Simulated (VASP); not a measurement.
ZnIn2Te4:

```
Zn In Te
1.0
    -3.06100    3.06100    6.12000
     3.06100   -3.06100    6.12000
     3.06100    3.06100   -6.12000
Zn In Te
1 2 4
Direct
  0.00000 0.00000 0.00000
  0.50000 0.50000 0.00000
  0.75000 0.25000 0.50000
  0.37500 0.37500 0.50000
  0.62500 0.12500 0.00000
  0.87500 0.87500 0.50000
  0.12500 0.62500 0.00000
```

- Program: VASP 6.6.1
- Task: relaxation of cell and atoms
- Functional: PBE
- Dispersion: D3(BJ)
- Potentials or basis: VASP PAW PBE potentials, release 64 (Zn, In_d, Te)
- Cutoff: 600 eV
- k mesh: 6 × 6 × 6
- Occupations: gaussian, width 0.03 eV
- Spin: no spin polarisation

At the start: pressure 5.9 GPa; volume 32.77 Å³/atom.

Problem. Where does the relaxation end?

Solution. Over 20 steps the energy falls by 156.9 meV/atom and the volume is 32.92 Å³/atom (+0.5 %); space group I-4 (No. 82, to 0.05 Å).

The path:
```
step  energy change (eV)  largest force (eV/Å)  pressure (GPa)  volume (Å³)
   1              0.0000                1.8416            5.91       229.37
   2             -0.5752                0.2608           -2.72       271.87
   3             -0.6860                0.6315           -0.85       258.10
   4             -0.7843                0.5354           -0.69       253.87
   5             -0.9550                0.4534            0.09       241.47
   6             -0.9651                0.5530            0.45       237.25
   7             -1.0386                0.3621           -0.49       237.68
   8             -1.0483                0.3175           -0.93       237.90
   9             -1.0877                0.1310            0.40       227.23
  10             -1.0896                0.1584            0.16       229.05
  11             -1.0958                0.0770           -0.05       230.07
  12             -1.0964                0.0582           -0.15       230.59
  13             -1.0967                0.0347            0.18       229.13
  14             -1.0972                0.0302            0.04       229.77
  15             -1.0976                0.0230            0.02       230.02
  16             -1.0979                0.0159            0.00       230.35
  17             -1.0978                0.0164           -0.04       230.99
  18             -1.0979                0.0133           -0.03       230.56
  19             -1.0979                0.0105            0.08       230.26
  20             -1.0980                0.0079            0.02       230.42
```

Final structure:
```xyz
7
Lattice="-3.0588 3.0588 6.1569 3.0588 -3.0588 6.1569 3.0588 3.0588 -6.1569" Properties=species:S:1:pos:R:3 pbc="T T T"
Zn    0.0000    0.0000    0.0000
In    0.0000    0.0000    6.1569
In    0.0000    3.0588    3.0784
Te    1.6573    1.2646    1.6567
Te    1.2646    4.4603   -1.6567
Te    1.4015    1.7942    7.8136
Te    1.7942   -1.4015    4.5002
```

The PBE+D3(BJ) cell relaxation behind this (7 atoms in its input) took 35 min on 2 MPI ranks of Intel Xeon 6975P-C (Granite Rapids). The command was `mpirun -np 2 vasp_std > vasp.out`. The host was shared, so the time is rough.
